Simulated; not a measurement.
# A point defect in BP

Theory: DFT PBE, scalar-relativistic, plane waves, PAW. (420 eV cutoff, 2×2×2 k-mesh, shifted by half a step, Gaussian smearing of 0.01 eV, collinear spin in charge 0 alone)

Host crystal, relaxed:

```cif
data_structure
_symmetry_space_group_name_H-M 'P 1'
_symmetry_Int_Tables_number 1
_cell_length_a 3.1997
_cell_length_b 3.1997
_cell_length_c 5.3056
_cell_angle_alpha 90.000
_cell_angle_beta 90.000
_cell_angle_gamma 120.000
_cell_volume 47.04
loop_
_atom_site_label
_atom_site_type_symbol
_atom_site_fract_x
_atom_site_fract_y
_atom_site_fract_z
_atom_site_occupancy
B1 B 0.66667 0.33333 0.50038 1
B2 B 0.33333 0.66667 0.00038 1
P1 P 0.66667 0.33333 0.87462 1
P2 P 0.33333 0.66667 0.37462 1
```

Supercell of 36 atoms, rows in host cell vectors: 1 -1 1; 1 2 1; -2 -1 1. Atoms relax at the host's cell from a start displaced at random by 0.06 Å near the defect, so other minima may exist. The cell is small, so energies carry finite-size errors of tenths of an eV. The host's Kohn–Sham gap is 1.08 eV. Atoms are taken from and returned to the elements' standard states. Charged cells are corrected for image charges with the computed static dielectric tensor (mean 9.2) and aligned with the host's potential at far atoms (alignment terms reach 0.31 eV). No band-filling term is added, and the Fermi level counts from the host's valence band top.

The defect is an interstitial at (0.000, 0.000, 0.167) of the host cell.

```tsv
charge	E_f at the valence band top (eV)	over the neutral state (eV)	moment (μB)	largest move (Å)	atoms near the site
+1	4.33	-1.08	0.00	0.14	3 B at 2.17 Å, 3 P at 2.26 Å
0	5.40	0.00	1.00	0.15	3 B at 2.17 Å, 3 P at 2.26 Å
```

Among the charges computed the stable one is +1 at the valence band top, changing to 0 at 1.08 eV. Other sites of the defect weren't tried.

(1) Which element is it? Judge by the nearest distance in charge 0 and covalent radii.
A. Sr
B. Na
C. Rb
D. B
E. N

Answers

(1) B. The nearest neighbour is B at 2.17 Å, and the summed covalent radii with B are 1.68 Å for B, 1.55 Å for N, 2.50 Å for Na, 3.04 Å for Rb, 2.79 Å for Sr, so Na fits best. Bonds can miss such sums by a tenth of an ångström or more.

This wurtzite form isn't the usual stable structure of the compound.

Cost: 3 runs of about 14 core-minutes in all, on Arm Neoverse V1 (shared hosts).